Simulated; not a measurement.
What does the program print for the nuclei with this input?

The cell is a Materials Project structure (computed, not necessarily an observed phase).

```yaml
crystal:
  lattice:
    - [5.358088, -3.426237, 0.0]
    - [5.358088, 3.426237, 0.0]
    - [-3.69421, 0.0, 6.615059]
  atoms:
    - { symbol: Ga, position: [0.0, 0.0, 0.0] }
    - { symbol: Ga, position: [0.0, 0.0, 0.5] }
    - { symbol: H, position: [0.208287, 0.208287, 0.926612] }
    - { symbol: H, position: [0.471079, 0.471079, 0.766452] }
    - { symbol: H, position: [0.195332, 0.436107, 0.663482] }
    - { symbol: H, position: [0.436107, 0.195332, 0.663482] }
    - { symbol: H, position: [0.615929, 0.858877, 0.856485] }
    - { symbol: H, position: [0.858877, 0.615929, 0.856485] }
    - { symbol: H, position: [0.363353, 0.363353, 0.511263] }
    - { symbol: H, position: [0.636647, 0.636647, 0.488737] }
    - { symbol: H, position: [0.384071, 0.141123, 0.143515] }
    - { symbol: H, position: [0.141123, 0.384071, 0.143515] }
    - { symbol: H, position: [0.563893, 0.804668, 0.336518] }
    - { symbol: H, position: [0.804668, 0.563893, 0.336518] }
    - { symbol: H, position: [0.528921, 0.528921, 0.233548] }
    - { symbol: H, position: [0.791713, 0.791713, 0.073388] }
    - { symbol: "N", position: [0.791511, 0.791511, 0.938051] }
    - { symbol: "N", position: [0.368268, 0.368268, 0.649156] }
    - { symbol: "N", position: [0.631732, 0.631732, 0.350844] }
    - { symbol: "N", position: [0.208489, 0.208489, 0.061949] }
    - { symbol: F, position: [0.27573, 0.72427, 0.0] }
    - { symbol: F, position: [0.72427, 0.27573, 0.0] }
    - { symbol: F, position: [0.069284, 0.069284, 0.302534] }
    - { symbol: F, position: [0.337263, 0.943245, 0.649756] }
    - { symbol: F, position: [0.943245, 0.337263, 0.649756] }
    - { symbol: F, position: [0.056755, 0.662737, 0.350244] }
    - { symbol: F, position: [0.662737, 0.056755, 0.350244] }
    - { symbol: F, position: [0.930716, 0.930716, 0.697466] }
kpoints:
  mp_grid: { grid: [4, 4, 3] }
scf:
  occupations: { method: fermi_dirac, width: 0.02 }
hamiltonian:
  xc: pbe
  pseudopotentials: { kind: paw }
output:
  forces: true
  stress: true
  populations: true
  efg:
    quadrupole_moments_barn: { Ga: 0.107, H: 0.00285783, "N": 0.02044 }
    contact_densities: true
  write_density: true
  write_potential: true
  elf: true
  volumetric_format: npy
```

```sh
dft run input.yaml --threads 1 --pin off --max-ram 3072MiB --backend cpu --events-out ev --progress --plain --runs-dir out
```

Of the output, the block on the nuclei alone is shown; the set-up, the SCF iterations, energies, forces and stress are cut. One atom of each set with nearly equal values is shown.

```
--- PAW observables at the nuclei: V_zz in 10²¹ V/m², potentials from the cell's mean, atoms counted from 1 ---
  atom   1  Ga V_zz =   +11.009709   η = 0.1642   by run symmetry: allowed   C_q = +28.4849 MHz
            electrostatic potential = -4125.357166 V   contact ρ = 187379.800913 e/Å³
  atom   2  Ga V_zz =    +3.456967   η = 0.1139   by run symmetry: allowed   C_q = +8.9440 MHz
            electrostatic potential = -4125.047717 V   contact ρ = 187372.535226 e/Å³
  atom   3  H  V_zz =    +3.341227   η = 0.0427   by run symmetry: allowed   C_q = +0.2309 MHz
            electrostatic potential = -35.576255 V   contact ρ = 3.107552 e/Å³
  atom   4  H  V_zz =    +3.287821   η = 0.0225   by run symmetry: allowed   C_q = +0.2272 MHz
            electrostatic potential = -34.610881 V   contact ρ = 3.045764 e/Å³
  atom   5  H  V_zz =    +2.914823   η = 0.0350   by run symmetry: allowed   C_q = +0.2014 MHz
            electrostatic potential = -34.626059 V   contact ρ = 2.974470 e/Å³
  atom   7  H  V_zz =    +3.037019   η = 0.0761   by run symmetry: allowed   C_q = +0.2099 MHz
            electrostatic potential = -35.592120 V   contact ρ = 3.055593 e/Å³
  atom   9  H  V_zz =    +3.419180   η = 0.0379   by run symmetry: allowed   C_q = +0.2363 MHz
            electrostatic potential = -34.483435 V   contact ρ = 3.102905 e/Å³
  atom  17  N  V_zz =    -3.954507   η = 0.1472   by run symmetry: allowed   C_q = -1.9545 MHz
            electrostatic potential = -508.006315 V   contact ρ = 1411.403473 e/Å³
  atom  18  N  V_zz =    +0.721220   η = 0.9821   by run symmetry: allowed   C_q = +0.3565 MHz
            electrostatic potential = -506.523474 V   contact ρ = 1410.857140 e/Å³
  atom  21  F  V_zz =    +9.831506   η = 0.0593   by run symmetry: allowed
            electrostatic potential = -734.683557 V   contact ρ = 3127.631651 e/Å³
  atom  23  F  V_zz =   +11.818050   η = 0.3083   by run symmetry: allowed
            electrostatic potential = -733.620219 V   contact ρ = 3127.400948 e/Å³
  atom  24  F  V_zz =    +9.934010   η = 0.0517   by run symmetry: allowed
            electrostatic potential = -733.999164 V   contact ρ = 3127.591172 e/Å³
```

The run took 40 s of wall time (40 s of CPU time) and 0.67 GiB at its peak, on 1 thread of Arm Neoverse V1 (aarch64; 8 cores open to the job, memory cap 3.0 GiB, no GPU), a shared host with a load of 0.9 a core.

The lattice is static: at room temperature ammonium and NH₃ may turn and average the couplings of their hydrogen.
